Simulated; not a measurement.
# NbRu

**What was measured.** A cell as deposited of cubic NbRu (space group Pm-3m), temperature not stated, from the Crystallography Open Database (1989), has a = 3.184 Å and 16.14 Å³/atom.

Method: r²SCAN, scalar-relativistic; no spin polarisation; PAW, 500 eV, Γ-centred 10×10×10 mesh, 0.05 eV Gaussian smearing. The datasets are the program's generated set soft_2.

```cif
data_structure
_symmetry_space_group_name_H-M 'Pm-3m'
_symmetry_Int_Tables_number 221
_cell_length_a 3.1593
_cell_length_b 3.1593
_cell_length_c 3.1593
_cell_angle_alpha 90.000
_cell_angle_beta 90.000
_cell_angle_gamma 90.000
_cell_volume 31.53
loop_
_atom_site_label
_atom_site_type_symbol
_atom_site_symmetry_multiplicity
_atom_site_Wyckoff_symbol
_atom_site_fract_x
_atom_site_fract_y
_atom_site_fract_z
_atom_site_occupancy
Nb1 Nb 1 a 0.00000 0.00000 0.00000 1
Ru1 Ru 1 b 0.50000 0.50000 0.50000 1
```

The chain of runs began from a cell as deposited in COD, expanded in volume.

The cell above was scaled in volume, its shape and atoms being fixed by the lattice's symmetry. Energies are counted from the cell above.

The cell is relaxed to zero pressure at this level.

```tsv
V (Å³/atom)	ΔE (meV/atom)	P (GPa)
15.14	21.2	11.1
15.45	5.1	5.3
15.77	0.0	0.0
16.08	4.8	-4.7
16.40	?	?
16.87	53.6	-14.6
```

(1) Fill in the withheld row.

(2) What do the points give for the equilibrium volume, the bulk modulus and its pressure derivative (third-order Birch–Murnaghan)?

Answers:

(1) ΔE (meV/atom): 18.4, P (GPa): -9.0.

(2) V0 = 15.77 Å³/atom, B0 = 251 GPa, B0′ = 4.4.

B0·V0 = 250.6 GPa × 15.77 Å³ = 24.66 eV/atom sets the scale: near the minimum ΔE ≈ ½ B0 V0 x², with x = V/V0 − 1, and a pressure of 2.5 GPa squeezes the volume by about 1 %. At the ends of the curve: x = −4.0 % predicts 19.7 meV/atom and the run gives 21.2; x = +7.0 % predicts 60.5 meV/atom and the run gives 53.6. The curve is steeper than the parabola on the compressed side and flatter on the expanded side: the bulk modulus rises with pressure.

**Against experiment.** r²SCAN gives 3.159 Å and 15.77 Å³/atom, −2.3 % in volume (−0.8 % in length) from the database's cell. The static lattice lacks zero-point motion and thermal expansion, roughly 0.3 to 0.8 % in volume at 300 K (room temperature assumed) by Grüneisen's rule, γ·3k_BT/(B0·V0) with γ of 1 to 2.5; that is too little for this miss. The database's entry may also be off. The run is a metal.

Time and hardware: 6 of the runs behind this (r2SCAN single point; inputs of 2 atoms) took 0.64 to 4.1 s of wall time each (median 0.67 s), on 4 threads of Intel Xeon 6975P-C (Granite Rapids). Launch command: `dft run input.yaml --threads 4 --pin off --max-ram 7168MiB --backend cpu --events-out ev --progress --plain --runs-dir out`. The hosts were shared with other jobs. The program was a development build.
